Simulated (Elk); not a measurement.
**MnV: near-edge spectrum at the Mn L2,3 edge**

```
CELL_PARAMETERS angstrom
2.85577 0.00000 0.00000
0.00000 2.85577 0.00000
0.00000 0.00000 2.85577
ATOMIC_POSITIONS crystal
Mn 0.00000 0.00000 0.00000
V 0.50000 0.50000 0.50000
```

Atom numbers follow the list: Mn1, V2.

Structure from Materials Project entry mp-316 (possibly hypothetical), not relaxed further.

Spin polarisation is left out, and whether a magnetic state lies lower isn't shown here.

Level of theory: DFT, PBE, all-electron APW+lo, Dirac cores, scalar-relativistic bands with second-variational spin-orbit coupling (Elk 11.2.3 with local patches).

Numerical set-up: a Γ-centred 10×10×10 k mesh, Fermi–Dirac smearing of 0.272 eV, R·Kmax = 8 on the mean sphere radius, lmax = 10, no spin polarisation; no run of a second program bears this one out, and levels, gaps and moments can depend on Elk's basis and start; second-variational spin–orbit splittings of p shells run somewhat low.

The Mn 2p shell is put among the bands by a local orbital, and Im ε is summed over dipole transitions between independent particles: no core hole and no many-body shifts, Lorentzian width 0.27 eV, then smoothed by a Gaussian of σ = 0.45 eV. The mean is that of the xx, yy and zz components. Energies count from the threshold (the core level to the lowest empty state), 620 eV on the Kohn–Sham scale; measured edges lie higher. Transitions from the deeper spin–orbit partner start 10.3 eV higher, and overlap the range shown. Heights depend on the basis, and the smearing of the occupations adds weight just under the threshold. Peak positions grow less certain, by 1 to 2 eV, past some 12 eV over an onset, and fine ripples come from the finite k mesh.

Intensity scaled to 100 at the maximum of the mean:

```json
{"E − threshold (eV)": "-1.4", "mean": "5"}
{"E − threshold (eV)": "-0.8", "mean": "11"}
{"E − threshold (eV)": "-0.1", "mean": "25"}
{"E − threshold (eV)": "0.5", "mean": "62"}
{"E − threshold (eV)": "1.1", "mean": "99"}
{"E − threshold (eV)": "1.8", "mean": "84"}
{"E − threshold (eV)": "2.4", "mean": "56"}
{"E − threshold (eV)": "3.0", "mean": "34"}
{"E − threshold (eV)": "3.6", "mean": "19"}
{"E − threshold (eV)": "4.3", "mean": "13"}
{"E − threshold (eV)": "4.9", "mean": "11"}
{"E − threshold (eV)": "5.5", "mean": "9"}
{"E − threshold (eV)": "6.1", "mean": "8"}
{"E − threshold (eV)": "6.8", "mean": "7"}
{"E − threshold (eV)": "7.4", "mean": "6"}
{"E − threshold (eV)": "8.0", "mean": "5"}
{"E − threshold (eV)": "8.7", "mean": "6"}
{"E − threshold (eV)": "9.3", "mean": "9"}
{"E − threshold (eV)": "9.9", "mean": "17"}
{"E − threshold (eV)": "10.5", "mean": "32"}
{"E − threshold (eV)": "11.2", "mean": "52"}
{"E − threshold (eV)": "11.8", "mean": "55"}
{"E − threshold (eV)": "12.4", "mean": "41"}
{"E − threshold (eV)": "13.0", "mean": "29"}
{"E − threshold (eV)": "13.7", "mean": "21"}
{"E − threshold (eV)": "14.3", "mean": "16"}
{"E − threshold (eV)": "14.9", "mean": "15"}
{"E − threshold (eV)": "15.6", "mean": "13"}
{"E − threshold (eV)": "16.2", "mean": "12"}
{"E − threshold (eV)": "16.8", "mean": "13"}
{"E − threshold (eV)": "17.4", "mean": "14"}
```

(1) List the distinct peaks of the mean spectrum (prominence of 5 units or more within this range), on the full energy grid.

Answers

(1) 1.3 eV (100), 11.5 eV (57).

Timing: the Elk run behind this (2 atoms in its input) took 6.7 min of wall time on one thread (processor not recorded).
